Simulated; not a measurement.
Runs of the program on BaFeO3. It takes space group Pm-3m (No. 221, cubic). Conventional cell: a = 4.020 Å, b = 4.020 Å, c = 4.020 Å, α = 90.00°, β = 90.00°, γ = 90.00°. Ba (site symmetry m-3m) has 12 O at 2.84 Å as nearest neighbours. Fe (site symmetry m-3m) has 6 O at 2.01 Å as nearest neighbours. Around O (site symmetry 4/mmm) lie 2 Fe at 2.01 Å.

```csv
task,level,cell,points for each segment of the path,gap on the mesh (eV),pressure (GPa),moment (μB),relaxed volume (Å³/atom)
relaxation of cell and atoms,RPBE+D4,relaxed,-,none,0.0,3.84,12.34
band structure,BLYP,as given,14,none,-0.6,3.84,-
band structure,LDA,as given,14,none,(a),3.83,-
relaxation of cell and atoms,RPBE+D3(BJ),relaxed,-,-,0.0,(b),11.02
relaxation of cell and atoms,revPBE+D3(BJ),relaxed,-,-,0.0,3.83,12.26
```

Alike in all rows: potentials or basis built-in PAW; spin collinear, ferromagnetic start; k mesh 7 × 7 × 7; cutoff (eV) 420; smearing fermi-dirac 0.05 eV.

Problem. Fill in the values left out.

Solution. (a) -17.3; (b) 3.26.

Caveats: a cell with one magnetic atom can't hold antiferromagnetic order, which such compounds often take; the PAW data sets come from PBE, with cores solved anew for the run's functional, which leaves a small shift of forces and pressure; the plane-wave basis is chosen anew once the cell has moved, so the energies of steps on either side of that aren't comparable (some runs); semilocal functionals often make such compounds metallic where correlation or magnetic order opens a gap, which also shifts bond lengths (some runs); spin-orbit coupling is left out, which moves the levels of the heavy elements (some runs); pairwise dispersion overbinds metals, which lowers pressure and volume (some runs); so large a pressure means that the cell lies far from this level's equilibrium, or that cutoff or potentials fall short (some runs).

A k mesh can miss the band edges, and the runs leave out spin-orbit coupling on Ba.

A gap of «none» marks a metal or a gap under the smearing width.

Runs at the PBE level aren't shown here.

Wall times with 5 atoms in the input: LDA band structure, 5.6 s; BLYP band structure, 8 s; revPBE+D3(BJ) cell relaxation, 28 s; RPBE+D3(BJ) cell relaxation, 30 s; RPBE+D4 cell relaxation, 32 s. They ran on 2 threads of various Intel Xeon processors. Launch command: `dft run input.yaml --threads 2 --pin off --max-ram 5632MiB --backend cpu --events-out ev --progress --plain --runs-dir out`. Each time covers all that its run computed. The hosts were shared with other jobs. The program was a development build.
